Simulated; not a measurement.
Defect calculation, host AlP

Theory: DFT PBE, scalar-relativistic, plane waves, PAW. Run with 420 eV cutoff, 2×2×2 k-mesh, shifted by half a step, Gaussian smearing of 0.01 eV, collinear spin.

Host crystal, relaxed:

```xyz
4
Lattice="3.8876 0.0000 0.0000 -1.9438 3.3668 0.0000 0.0000 0.0000 6.3808" Properties=species:S:1:pos:R:3 pbc="T T T"
Al    0.0000    2.2445    0.0003
Al    1.9438    1.1223    3.1907
P     0.0000    2.2445    2.3925
P     1.9438    1.1223    5.5829
```

Supercell of 48 atoms, rows in host cell vectors: -2 0 -1; 2 2 -1; 0 -2 -1. Atoms relax at the host's cell, keeping the symmetry that the supercell leaves at the site. The cell is small, so energies carry finite-size errors of tenths of an eV. The host's Kohn–Sham gap is 1.96 eV. Atoms are taken from and returned to the elements' standard states. Charged cells are corrected for image charges with the computed static dielectric tensor (mean 10.5) and aligned with the host's potential at far atoms (alignment terms reach 0.09 eV). No band-filling term is added, and the Fermi level counts from the host's valence band top.

The defect is a foreign atom on an Al site at (0.333, 0.667, 0.000) of the host cell.

| charge | E_f at the valence band top (eV) | over the neutral state (eV) | moment (μB) | largest move (Å) | atoms near the site |
| --- | --- | --- | --- | --- | --- |
| +1 | 2.32 | 0.04 | 4.00 | 0.07 | 1 P at 2.31 Å, 3 P at 2.32 Å |
| 0 | 2.28 | 0.00 | 5.00 | 0.04 | 1 P at 2.34 Å, 3 P at 2.35 Å |
| -1 | 3.26 | 0.98 | 4.00 | 0.04 | 3 P at 2.34 Å, 1 P at 2.35 Å |

Among the charges computed the stable one is 0 at the valence band top, changing to -1 at 0.98 eV. In charge +1 the extra carrier would gain by moving to a band edge of the host, so it isn't bound in the gap. In charge +1, -1 the cell has partly filled bands: a level of the defect may be part filled, the carrier may sit in the host's bands, or levels may cross between the k points, so transitions that involve it are doubtful.

Question: Which element is it? Judge by the nearest distance in charge 0 and covalent radii.
A. B
B. Fe
C. Be
D. Ru
E. C

Answer: B. The nearest neighbour is P at 2.34 Å, and the summed covalent radii with P are 1.91 Å for B, 2.03 Å for Be, 1.83 Å for C, 2.39 Å for Fe, 2.53 Å for Ru, so Fe fits best. Bonds can miss such sums by a tenth of an ångström or more.

Cost: 7 of the runs behind this needed 1.9 s to 4.9 min of wall time each (median 26 s), on 1 to 4 threads of Arm Neoverse N1 (where recorded). For example: PBE single point, 26 s on 4 threads; PBE relaxation (3 runs), 4.3 to 4.9 min each on 4 threads. Launch command of the longest: `dft run input.yaml --threads 4 --pin off --max-ram 8192MiB --backend cpu --events-out ev --progress --plain --runs-dir out`. This isn't a like-for-like benchmark. Some machines were shared, and the program was a development build.
